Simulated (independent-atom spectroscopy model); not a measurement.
## Ca₂NiN₂: electron backscattering and penetration

Material: Ca₂NiN₂, density 3.562 g/cm³ (from a cell in the Crystallography Open Database). Monte Carlo simulation with 6000 electron tracks, free-atom Dirac elastic cross sections and the Joy-Luo stopping power; no straggling, secondaries or channelling.

Beam tilt 70° from the normal.

```
beam (keV)  backscatter coefficient  mean exit energy / beam energy  depth holding 99 % of tracks (nm)  median deposition depth (nm)  radius holding 90 % of exits (nm)
         3                     0.52                            0.76                                 87                            20                                 62
         7                     0.52                            0.78                                340                            85                                240
        30                     0.54                            0.80                               4200                          1000                               2800
```

Run: 1.1 s of CPU time on 1 thread of Intel(R) Xeon(R) Processor @ 2.60GHz (shared host), peak memory 0.87 GiB.
